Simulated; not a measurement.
# Notes on B2O3

```
O B
1.0
     2.29697    3.88538    0.00000
     2.29697   -3.88538    0.00000
     0.00000    0.00000   -4.11194
O B
6 4
Direct
  0.24750 0.24750 0.50000
  0.75250 0.75250 0.00000
  0.66090 0.07870 0.41980
  0.33910 0.92130 0.91980
  0.92130 0.33910 0.91980
  0.07870 0.66090 0.41980
  0.32520 0.99600 0.56650
  0.67480 0.00400 0.06650
  0.00400 0.67480 0.06650
  0.99600 0.32520 0.56650
```

Single point with PBE, no spin polarisation. Cutoff 420 eV, PAW datasets, 7×7×6 Γ-centred k mesh, fermi-dirac filling (width 0.1 eV).

**Stress.** The pressure is 10.4 GPa (compression positive), so with the atoms held at these fractions the cell would first expand. The principal stresses 9.3, 9.3, 12.8 GPa differ, so its shape would change too.
**Electronic structure.** The gap is 8.79 eV, indirect (the least direct gap found is 9.09 eV). A semilocal functional usually gives too small a gap.
**Band edges.** Within 0.7 eV of the edges, the states project mainly on O p (95 %) below the gap and on B p (58 %) and O s (18 %) above it.
**Formation energy.** -2.33 eV an atom against the elements' usual phases (free molecules for gases, crystals otherwise, with no correction for O₂ or N₂), so it is bound against them; other compounds may still compete. Relaxing would lower it.
**Forces.** The largest is on B9 (and as large on other atoms): 0.41 eV/Å, components (0.14, 0.31, -0.22). It makes 158° with the line to a nearest neighbour, O2 at 1.37 Å, pointing away from it.
**Charges.** Bader charges in e: B +2.38, O -1.59. In the mean B gives up most and O takes most.

Origin: a database entry at a rescaled volume. Caveats: atoms or cell far from equilibrium.

The run behind this (10 atoms in its input) took 1.7 min of wall time on one thread (processor not recorded). The program was a development build.
